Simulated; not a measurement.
All numbers below come from DFT PBE, scalar-relativistic, plane waves, PAW. Settings: cutoff 420 eV, Γ-centred meshes spaced at most about 0.3 Å⁻¹, and about 0.25 Å⁻¹ or finer for metals (2π included), Gaussian smearing. Collinear spin in cells that started with moments and kept them past the coarse steps, no spin elsewhere.

All energies are static (0 K, no zero-point motion). Lower structures may exist.

Task: Which of these relaxed structures of Gd2O3 is the lowest in energy?
A.

```cif
data_structure
_symmetry_space_group_name_H-M 'Pm-3m'
_symmetry_Int_Tables_number 221
_cell_length_a 4.3447
_cell_length_b 4.3447
_cell_length_c 4.3447
_cell_angle_alpha 90.000
_cell_angle_beta 90.000
_cell_angle_gamma 90.000
_cell_volume 82.01
loop_
_atom_site_label
_atom_site_type_symbol
_atom_site_symmetry_multiplicity
_atom_site_Wyckoff_symbol
_atom_site_fract_x
_atom_site_fract_y
_atom_site_fract_z
_atom_site_occupancy
Gd1 Gd 1 a 0.00000 0.00000 0.00000 1
Gd2 Gd 1 b 0.50000 0.50000 0.50000 1
O1 O 3 d 0.50000 0.00000 0.00000 1
```

B.

```cif
data_structure
_symmetry_space_group_name_H-M 'P-3m1'
_symmetry_Int_Tables_number 164
_cell_length_a 3.7410
_cell_length_b 3.7410
_cell_length_c 5.9626
_cell_angle_alpha 90.000
_cell_angle_beta 90.000
_cell_angle_gamma 120.000
_cell_volume 72.27
loop_
_atom_site_label
_atom_site_type_symbol
_atom_site_symmetry_multiplicity
_atom_site_Wyckoff_symbol
_atom_site_fract_x
_atom_site_fract_y
_atom_site_fract_z
_atom_site_occupancy
Gd1 Gd 2 d 0.66667 0.33333 0.75111 1
O1 O 1 a 0.00000 0.00000 0.00000 1
O2 O 2 d 0.66667 0.33333 0.35472 1
```

C.

```cif
data_structure
_symmetry_space_group_name_H-M 'P-4m2'
_symmetry_Int_Tables_number 115
_cell_length_a 3.8353
_cell_length_b 3.8353
_cell_length_c 5.6257
_cell_angle_alpha 90.000
_cell_angle_beta 90.000
_cell_angle_gamma 90.000
_cell_volume 82.75
loop_
_atom_site_label
_atom_site_type_symbol
_atom_site_symmetry_multiplicity
_atom_site_Wyckoff_symbol
_atom_site_fract_x
_atom_site_fract_y
_atom_site_fract_z
_atom_site_occupancy
Gd1 Gd 2 g 0.50000 0.00000 0.78569 1
O1 O 1 a 0.00000 0.00000 0.00000 1
O2 O 1 b 0.50000 0.50000 0.00000 1
O3 O 1 d 0.00000 0.00000 0.50000 1
```

Result: B. It has the La2O3 (A sesquioxide) type, space group P-3m1 (No. 164); the next, C, with space group P-4m2 (No. 115), lies 162 meV/atom higher. Largest moments: B 6.8 μB, C 6.8 μB, A 6.7 μB. Counting O atoms around Gd (those within 1.25 times the shortest such distance or 1.15 times the sum of covalent radii, 1.27 where that leaves under three; a plus sign parts nearer from farther groups), the lowest has Gd 4+3 and the next has Gd 4+2.

In such compounds of Gd a zero gap at this level may well be an artefact, since no Hubbard U is applied. The magnetic state reached may not be the lowest. The P-3m1 cell at 14.5 Å³/atom was relaxed from a Materials Project cell. The P-4m2 cell at 16.5 Å³/atom was relaxed from a Materials Project cell. With atoms moved at random, P-3m1 and P-4m2 came back. Other cells relaxed within their symmetry can be saddle points. The part of the Crystallography Open Database at hand lists Gd2O3 in space groups No. 199, 206; no cell shown has one of them. Some structure types and database cells were kept out of the candidates from the start, so a known form may be missing.

Run times: 3 of the runs behind this (PBE cell relaxation; inputs of 5 atoms) took 28 s to 1.8 min of wall time each, on one thread of AMD EPYC 9R45 (Zen 5). Launch command: `dft run input.yaml --threads 1 --pin off --max-ram 2560MiB --backend cpu --events-out ev --progress --plain --runs-dir out`. The hosts were shared with other jobs. The program was a development build.
